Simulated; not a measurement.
Sn, one cell by several methods

```
Sn
1.0
    -2.94014    2.94014    1.59930
     2.94014   -2.94014    1.59930
     2.94014    2.94014   -1.59930
Sn
2
Direct
  0.75000 0.25000 0.50000
  0.00000 0.00000 0.00000
```

Atoms are numbered in the order listed.

Structure from Materials Project entry mp-84 (possibly hypothetical), not relaxed further.

Spin–orbit coupling is left out, though it moves levels of the heavy atoms by tenths of an eV or more.

Methods: DFT, r2SCAN, PAW with the program's default frozen-core files, scalar-relativistic; DFT, r2SCAN, all-electron LAPW, scalar-relativistic.

For PAW: a Γ-centred 12×12×12 k mesh, Fermi–Dirac smearing of 0.05 eV, cutoff 500 eV, no spin polarisation; the PAW files were made with PBE, and the program remakes their frozen cores for this functional. LAPW targets a basis error of 0.25 meV/atom. The runs share mesh, smearing and spin set-up. Plane-wave (PAW) pressures include the program's estimate of the Pulay term.

Stress and pressure are positive in compression.

Levels count from the Fermi level.

PAW results:

```tsv
quantity	PAW
pressure (GPa)	-0.16
highest filled level at Γ (eV)	-2.112
lowest empty level at Γ (eV)	3.377
highest filled level at M (eV)	-4.928
lowest empty level at M (eV)	5.311
highest filled level at P (eV)	-3.657
lowest empty level at P (eV)	3.644
```

(1) What does LAPW (all electrons) give for the same quantities?

Results:

(1) 
```tsv
quantity	LAPW
pressure (GPa)	-0.14
highest filled level at Γ (eV)	-2.113
lowest empty level at Γ (eV)	3.373
highest filled level at M (eV)	-4.929
lowest empty level at M (eV)	5.311
highest filled level at P (eV)	-3.657
lowest empty level at P (eV)	3.643
```

Of two timed runs behind this (inputs of 2 atoms), the shorter took 41 s of wall time and the longer 88 s, on one thread (processor not recorded). Launch command: `dft run input.yaml --threads 1 --pin off --max-ram 2048MiB --backend cpu --events-out ev --progress --plain --runs-dir out`. The program was a development build.
